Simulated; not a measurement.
# MgSe (Fm-3m): further runs

The runs below take MgSe through band structure, with r2SCAN0, r2SCANh, r2SCAN50, HF.

All numbers are computed with an electronic-structure code; they aren't measurements. Logs are shortened: lines on timing, memory, paths and dates and some standing lists are left out, and cuts for length are marked.

### Step 1. The structure

The structure is cubic, space group Fm-3m (No. 225). The conventional cell has a = 5.451 Å, b = 5.451 Å, c = 5.451 Å, α = 90.00°, β = 90.00°, γ = 90.00°. Around Se (site symmetry m-3m) lie 6 Mg at 2.73 Å. Mg (site symmetry m-3m) has 6 Se at 2.73 Å as nearest neighbours.

### Step 2. Band structure, r2SCAN0

The input, input:

```
crystal:
  lattice:
    - [0.0, 2.7255, 2.7255]
    - [2.7255, 0.0, 2.7255]
    - [2.7255, 2.7255, 0.0]
  atoms:
    - { symbol: Se, position: [0.5, 0.5, 0.5] }
    - { symbol: Mg, position: [0.0, 0.0, 0.0] }
hamiltonian:
  xc: r2scan0
  pseudopotentials: { kind: paw }
kpoints:
  mp_grid: { grid: [4, 4, 4] }
  band_path:
    path:
      - [[0.0, 0.0, 0.0], [0.5, 0.0, 0.5], [0.5, 0.25, 0.75], [0.375, 0.375, 0.75], [0.0, 0.0, 0.0], [0.5, 0.5, 0.5], [0.625, 0.25, 0.625], [0.5, 0.25, 0.75], [0.5, 0.5, 0.5], [0.375, 0.375, 0.75]]
      - [[0.625, 0.25, 0.625], [0.5, 0.0, 0.5]]
    npoints: 4
scf:
  occupations: { method: fermi_dirac, width: 0.05 }
  n_extra_bands: 6
output:
  forces: true
  stress: true
  eigenvalues: true
  fatbands: false
```

Potentials or basis: built-in PAW.

The program printed:

```text
Warning: output.stress: scf.convergence.dr2_threshold = 1e-7 eV (the SCF's general default) is looser than the 2e-10 eV advised for a printed stress (1e-10 eV for each atom of the cell: 2). What an SCF threshold leaves in a stress goes as its square root, and in the free energy as the threshold itself, and one threshold admits the most on a small cell: of the crystals measured, under no hybrid functional and no lock of the moments, on runs that ended without the residual-converged pass, on stresses that held no estimate of that error, the worst erred by over 100 MPa in a component at 1e-7 eV an atom and by under 5 at 1e-10. Set scf.convergence.dr2_threshold to 2e-10 eV or tighter. The threshold is an SCF's pass mark: one that does not reach it within its budget of iterations ends unconverged, or closes short of it on a stop that the run arms, and scf.convergence.dr2_threshold's page says what that costs each kind of run
Warning: output.stress: scf.exx.energy_threshold = 1e-6 eV is looser than the 2e-8 eV advised for a stress under a hybrid functional (1e-8 eV for each atom of the cell: 2). Every SCF of the exchange loop can meet its threshold on dr2 while the loop round them stops early: no threshold on dr2 bounds what that leaves in the stress. Set scf.exx.energy_threshold to 2e-8 eV or tighter. The threshold is the loop's pass mark: a loop that does not reach it within its budget of cycles ends unconverged, and scf.exx.energy_threshold's page has the law
scf.n_extra_bands = 6 over 13 filled bands (N_el = 26.0): the run solves 19 bands
GPUs: using 1 of 1 available (devices: 1).
Engine: dft, x86_64-unknown-linux-gnu
Pseudopotentials: kind: paw
Pseudopotential: Se, paw, valence charge 16, recommended cutoff 500 eV (meta_gga), Se.paw
Pseudopotential: Mg, paw, valence charge 10, recommended cutoff 500 eV (meta_gga), Mg.paw
Functional definition: r2SCAN0
  parameter a = 0.25
  parameter k0 = 0.174
  parameter k1 = 0.065
  parameter a1 = 4.9479
  exchange = (1 - a)*r2scan_x(k0 = k0, k1 = k1, a1 = a1) + a*exact_x
  correlation = r2scan_c
device memory: the entry about to start is reckoned to put 0.9 GiB on a device that reports 48.0 GiB free (of which the cap on the GPU budget leaves the run 18.0 GiB)
GPU FFT provider: cuFFT
GPU libraries: cuBLAS 13.8.2, cuFFT 12.4.0, cuSOLVER 12.3.4
Crystal: 2 atoms, lattice volume = 40.492 Å³
Basis set: ecut = 500 eV, 965 PW (Γ), exchange–correlation on 120×120×120 points (64 copies of the dense FFT grid, shifted against one another)
Bands: 19, of which v1, the nominal top of the filled ones, is band 13 counted from 1 (12 counted from 0)
Symmetry: 48 space group operations
Space group: Fm-3m (ITA 225), of the structure as read, at distance tolerance 3.4e-5 Å
k-points: 8 of 64
Non-local potential: Se, projectors of the file, l = 0: 2, l = 1: 2, l = 2: 3, l = 3: 1
Non-local potential: Mg, projectors of the file, l = 0: 3, l = 1: 2, l = 2: 1
PAW form: soft (Blöchl's): semilocal exchange-correlation on the pseudo side does not see the compensation charge
PAW frozen core: Se, regenerated for the run's functional, and the local potential with it (the file was generated under x = pbe(κ = 0.804, μ = 0.2195149727645171), c = pbe(β = 0.06672455060314922))
PAW frozen core: Mg, regenerated for the run's functional, and the local potential with it (the file was generated under x = pbe(κ = 0.804, μ = 0.2195149727645171), c = pbe(β = 0.06672455060314922))
PAW one-centre angular grid: Se, 590 points (default); XC on 160 Gauss nodes
PAW one-centre angular grid: Mg, 302 points (default); XC on 224 Gauss nodes
Initial density: superposition of atomic densities (neutral atoms: chi_scale 0, normalization atom), corrected by the library's trained network
Initial wavefunctions: pseudopotential atomic-orbital guess
GPU buffer pool allocated for 27000 grid points (all kernels)
GPU transforms: local potential and band sums: pruned to the plane-wave sphere, on 30×30×30
Functional: x = r2scan, c = r2scan; τ floored in thin density (d = 2e-4 eV/Å³), warm-up for x = 0.75 r2scan + 0.25 exact, c = r2scan; τ floored in thin density (d = 2e-4 eV/Å³)
SCF iter   1: F=—  HF=-7407.355012 eV  |F-HF|=—  |Δ(HF+E_count)|=         —  Δρ=7.05e-3  dr2=1.77e-2  dr2_τ=8.43e-3  ethr=1.77e-3  ⟨swp⟩=10.6  Hψ=714  notcnv=0
preconditioner: auto → none  [insulator: Δε(μ)=2.478 eV  Ē_g=13.947 eV  σ=0.050 eV  W_gap=1.00  n_scr=14 (ndim 8)  ℏωp=16.5 eV  f_vac=0.000  D(μ)=0.00/eV (n_scr^D=0)]
SCF iter   2: F=—  HF=-7407.397439 eV  |F-HF|=—  |Δ(HF+E_count)|=   4.24e-2  Δρ=2.69e-3  dr2=2.29e-3  dr2_τ=1.01e-4  ethr=6.81e-5  ⟨swp⟩=4.6  Hψ=431  notcnv=0  defer=2
iter 3 solved again at ethr=3.83e-7 eV; its pass at ethr=8.82e-6 eV (dr2=9.95e-5 eV) is discarded
SCF iter   3: F=-7407.397933 eV  HF=-7407.397900 eV  |F-HF|=3.25e-5  |Δ(HF+E_count)|=   4.62e-4  Δρ=6.33e-4  dr2=1.03e-4  dr2_τ=5.26e-6  ethr=3.83e-7  ⟨swp⟩=4.0  Hψ=692  notcnv=0
SCF 1 stopped early in 3 iterations: F = -7407.397933 eV  dr2 = 1.03e-4
device memory: the entry about to start is reckoned to put 1.5 GiB on a device that reports 48.0 GiB free (of which the cap on the GPU budget leaves the run 18.0 GiB)
GPU FFT provider: cuFFT
GPU libraries: cuBLAS 13.8.2, cuFFT 12.4.0, cuSOLVER 12.3.4
Initial density: handed on by an earlier stage of this run
Initial wavefunctions: those handed on with the density
GPU buffer pool allocated for 27000 grid points (all kernels)
GPU transforms: local potential and band sums: pruned to the plane-wave sphere, on 30×30×30
Functional: x = 0.75 r2scan + 0.25 exact, c = r2scan; τ floored in thin density (d = 2e-4 eV/Å³)
Exchange kernel: α = 0.2500, full range, Wigner–Seitz truncation, v(0) = 6540.5031 eV·Å³, q-mesh 4×4×4, nearest image of the exchange supercell L = 15.42 Å, pair-density grid 15×15×15, without the augmentation charges, whose exchange is taken in its separable form by FFT convolution over the k-point mesh (sized by the pseudopotential files, 24×24×24 at the most), smooth part of the exact exchange by density-matrix convolution in up to 1.18 GiB of GPU memory as planned if the GPU has room (build and FFT work areas not counted)
Frozen-core exchange: fock
SCF iter   1: F=—  HF=-7406.602154 eV  |F-HF|=—  |Δ(HF+E_count)|=         —  Δρ=2.46e-3  dr2=9.10e-4  dr2_τ=7.85e-5  ethr=3.96e-6  ⟨swp⟩=5.4  Hψ=642  notcnv=0
preconditioner: auto → none  [insulator: Δε(μ)=3.818 eV  Ē_g=15.866 eV  σ=0.050 eV  W_gap=1.00  n_scr=14 (ndim 8)  ℏωp=16.5 eV  f_vac=0.000  D(μ)=0.00/eV (n_scr^D=0)]
SCF iter   2: F=—  HF=-7406.600307 eV  |F-HF|=—  |Δ(HF+E_count)|=   1.85e-3  Δρ=1.23e-3  dr2=4.02e-4  dr2_τ=6.07e-6  ethr=3.18e-6  ⟨swp⟩=3.2  Hψ=437  notcnv=0
SCF iter   3: F=—  HF=-7406.600236 eV  |F-HF|=—  |Δ(HF+E_count)|=   7.09e-5  Δρ=2.32e-4  dr2=1.26e-4  dr2_τ=3.99e-7  ethr=1.23e-6  ⟨swp⟩=3.0  Hψ=282  notcnv=0
SCF iter   4: F=—  HF=-7406.601923 eV  |F-HF|=—  |Δ(HF+E_count)|=   1.69e-3  Δρ=2.96e-4  dr2=1.37e-5  dr2_τ=9.81e-7  ethr=7.67e-8  ⟨swp⟩=4.1  Hψ=544  notcnv=0
SCF iter   5: F=-7406.601915 eV  HF=-7406.601915 eV  |F-HF|=2.00e-7  |Δ(HF+E_count)|=   8.29e-6  Δρ=4.64e-5  dr2=9.98e-7  dr2_τ=1.90e-8  ethr=5.02e-8  ⟨swp⟩=3.0  Hψ=306  notcnv=0
SCF 2 stopped early in 5 iterations: F = -7406.601915 eV  dr2 = 9.98e-7
hybrid outer 1: dexx = +1.778e-3 eV, tail = 2.96e-5 eV
GPU FFT provider: cuFFT
GPU libraries: cuBLAS 13.8.2, cuFFT 12.4.0, cuSOLVER 12.3.4
GPU buffer pool allocated for 27000 grid points (all kernels)
GPU transforms: local potential and band sums: pruned to the plane-wave sphere, on 30×30×30
Exchange kernel: α = 0.2500, full range, Wigner–Seitz truncation, v(0) = 6540.5031 eV·Å³, q-mesh 4×4×4, nearest image of the exchange supercell L = 15.42 Å, pair-density grid 15×15×15, without the augmentation charges, whose exchange is taken in its separable form by FFT convolution over the k-point mesh (sized by the pseudopotential files, 24×24×24 at the most), smooth part of the exact exchange by density-matrix convolution in up to 1.18 GiB of GPU memory as planned if the GPU has room (build and FFT work areas not counted)
Frozen-core exchange: fock
SCF iter   1: F=—  HF=-7406.601964 eV  |F-HF|=—  |Δ(HF+E_count)|=         —  Δρ=5.81e-5  dr2=9.61e-7  dr2_τ=4.46e-8  ethr=5.69e-7  ⟨swp⟩=4.0  Hψ=325  notcnv=0
preconditioner: auto → none  [insulator: Δε(μ)=3.830 eV  Ē_g=15.864 eV  σ=0.050 eV  W_gap=1.00  n_scr=14 (ndim 8)  ℏωp=16.5 eV  f_vac=0.000  D(μ)=0.00/eV (n_scr^D=0)]
SCF iter   2: F=—  HF=-7406.601965 eV  |F-HF|=—  |Δ(HF+E_count)|=   2.78e-7  Δρ=1.43e-5  dr2=1.49e-7  dr2_τ=3.08e-9  ethr=3.06e-9  ⟨swp⟩=4.0  Hψ=419  notcnv=0
SCF iter   3: F=—  HF=-7406.601965 eV  |F-HF|=—  |Δ(HF+E_count)|=   4.04e-7  Δρ=9.51e-6  dr2=2.23e-8  dr2_τ=1.46e-9  ethr=3.86e-10  ⟨swp⟩=3.5  Hψ=340  notcnv=0  defer=1
SCF iter   4: F=-7406.601965 eV  HF=-7406.601965 eV  |F-HF|=7.55e-10  |Δ(HF+E_count)|=   4.41e-9  Δρ=2.62e-6  dr2=2.26e-9  dr2_τ=1.10e-10  ethr=7.28e-11  ⟨swp⟩=3.0  Hψ=322  notcnv=0
SCF 3 converged in 4 iterations: F = -7406.601965 eV  dr2 = 2.26e-9
  Residual-converged pass: ⟨swp⟩=3.0  Hψ=324  notcnv=0  max |occ|·‖R‖ = 2.4e-6 eV (tolerance 2.4e-6 eV)  dr2=2.26e-9  dr2_τ=1.12e-10  dr2_onsite=3.38e-10  max |Δocc| = 1.8e-25
hybrid outer 2: dexx = +5.145e-7 eV, tail = 2.42e-8 eV, Δε = 2.34e-3 eV (about 1.15e-4 eV left of the loop's levels)
device memory: the entry about to start is reckoned to put 0.5 GiB on a device that reports 56.2 GiB free (of which the cap on the GPU budget leaves the run 18.0 GiB)
NSCF: frozen V_eff on 42 k-points, pencils in batches of 32, up to order 84
hybrid SCF converged: 2 outer / 9 inner (+3 warm-up), last move |dexx| = 5.14e-7 eV, tail = 2.42e-8 eV
Stability not checked: this state was not tested for a lower state beside it, because the functional holds exact exchange (a hybrid, or Hartree-Fock), whose exchange loop this test does not read (fock_operator; see scf.lower_state_search)
Free energy (F): -7406.601965 eV
Frozen-core exchange: fock
Harris-Foulkes:  -7406.601965 eV  (|F-HF|=7.55e-10)
Internal energy: -7406.601965 eV  (E = F + TS)
E sigma→0 (E₀):  -7406.601965 eV
Fermi energy:    8.600610 eV
--- Per-component energies (eV) ---
  E_band       = -813.267830
  E_kinetic    = 196.965374
  E_local      = -3826.251452  (includes V_loc(G=0)·N_el)
  E_nonlocal   = -502.004683
  E_hartree    = 1689.953223
  E_xc         = -98.771793
  E_vxc        = -112.312497  (∫ρ·V_xc dr)
  E_exx        = -130.961547  (= α·E_x^exact, valence–valence)
  E_paw        = -2116.771589  (= ΣΔE_a)
  E_vpaw       = 307.574245  (= ΣTr[D̂ρ^β])
  E_aug_tail   = -0.000210  (compensation charges beyond the density's cutoff)
  E_vtau       = 4.777276  (kinetic-family band-sum trace: ∫τ·v_τ [+ j·A + Jᵃ·Aᵃ] dr)
  E_ewald      = -2616.457878
  E_core_change = -2.301413  (= ΣΔE_core)
  E_smearing   = -0.000000  (= −TS)
  E_closure    = 0.000002  (closes the sum)
  Σ components = -7406.601965   (vs F -7406.601965, Δ=-9.09e-13)
--- Forces (eV/Å), atoms counted from 1 ---
  atom   1  Se    -0.00000000     0.00000000    -0.00000000
  atom   2  Mg     0.00000000     0.00000000     0.00000000
  max |Σ_I F_I| component: 2.52e-29 eV/Å
--- Stress (GPa, compression-positive) ---
        0.409023      -0.000000       0.000000
        0.000000       0.409023       0.000000
       -0.000000      -0.000000       0.409023
  P = ⅓ Tr σ = 0.4090 GPa (4.090 kbar)
--- Band table (eV; the first three rows and the last of 8) ---
  k-point 0: bands = ["-75.7859", "-43.6545", "-43.6545", "-43.6481", "-43.6481", "-43.6481", "-39.5701", "-39.5701", "-39.5701", "-7.8042", "6.6853", "6.6853", "6.6853", "11.5643", "16.2292", "16.2292", "16.2292", "18.9968", "18.9968"]
  k-point 1: bands = ["-75.7858", "-43.6546", "-43.6546", "-43.6480", "-43.6480", "-43.6480", "-39.5721", "-39.5701", "-39.5701", "-7.2450", "3.4588", "6.3279", "6.3279", "12.9720", "15.9731", "15.9731", "16.8685", "18.6353", "18.6353"]
  k-point 2: bands = ["-75.7857", "-43.6546", "-43.6546", "-43.6479", "-43.6478", "-43.6478", "-39.5741", "-39.5701", "-39.5701", "-6.5165", "1.2291", "6.0226", "6.0226", "12.5658", "14.9442", "14.9442", "18.0570", "20.8605", "23.3303"]
  k-point 7: bands = ["-75.7856", "-43.6544", "-43.6544", "-43.6479", "-43.6479", "-43.6475", "-39.5728", "-39.5728", "-39.5713", "-6.1053", "3.0144", "3.0144", "3.9882", "13.3757", "16.0295", "16.4666", "16.4666", "22.7287", "22.7287"]
```

Wall time 15 s (1 × NVIDIA H100 80GB HBM3 with 2 threads of AMD EPYC 7R13 (Zen 3), shared host); peak memory 1.6 GiB.

What came out:

* Free energy: -7406.6020 eV
* Pressure: 0.4 GPa
* Band gap on the k mesh: 3.83 eV, indirect (least direct gap 4.88 eV)
* Band gap along the path: 3.83 eV, indirect (least direct gap 4.88 eV)

Levels at the corners of the path, in eV from the valence-band top:
| point | band 9 | band 10 | band 11 | band 12 | band 13 | band 14 | band 15 | band 16 | band 17 | band 18 |
| --- | --- | --- | --- | --- | --- | --- | --- | --- | --- | --- |
| Γ | -46.26 | -14.49 | 0.00 | 0.00 | 0.00 | 4.88 | 9.54 | 9.54 | 9.54 | 12.31 |
| X | -46.26 | -12.83 | -4.75 | -1.99 | -1.99 | 3.83 | 5.85 | 14.60 | 15.09 | 15.09 |
| W | -46.26 | -12.79 | -3.67 | -3.67 | -2.70 | 6.69 | 9.34 | 9.78 | 9.78 | 16.04 |
| K | -46.26 | -12.83 | -4.19 | -3.63 | -1.60 | 5.09 | 8.42 | 11.41 | 12.37 | 13.17 |
| Γ | -46.26 | -14.49 | 0.00 | 0.00 | 0.00 | 4.88 | 9.54 | 9.54 | 9.54 | 12.31 |
| L | -46.26 | -13.20 | -5.46 | -0.66 | -0.66 | 5.88 | 8.26 | 8.26 | 11.37 | 14.18 |
| U | -46.26 | -12.83 | -4.19 | -3.63 | -1.60 | 5.09 | 8.42 | 11.41 | 12.37 | 13.17 |
| W | -46.26 | -12.79 | -3.67 | -3.67 | -2.70 | 6.69 | 9.34 | 9.78 | 9.78 | 16.04 |
| L | -46.26 | -13.20 | -5.46 | -0.66 | -0.66 | 5.88 | 8.26 | 8.26 | 11.37 | 14.18 |
| K | -46.26 | -12.83 | -4.19 | -3.63 | -1.60 | 5.09 | 8.42 | 11.41 | 12.37 | 13.17 |
| U | -46.26 | -12.83 | -4.19 | -3.63 | -1.60 | 5.09 | 8.42 | 11.41 | 12.37 | 13.17 |
| X | -46.26 | -12.83 | -4.75 | -1.99 | -1.99 | 3.83 | 5.85 | 14.60 | 15.09 | 15.09 |

Caveat: the k mesh is coarse (spacing up to 0.50 Å⁻¹), so the values aren't converged, least of all with exact exchange; the PAW data sets come from PBE, with cores solved anew for the run's functional, which leaves a small shift of forces and pressure; the thresholds are loose for stress.

(Continued in part 2 of 2.)
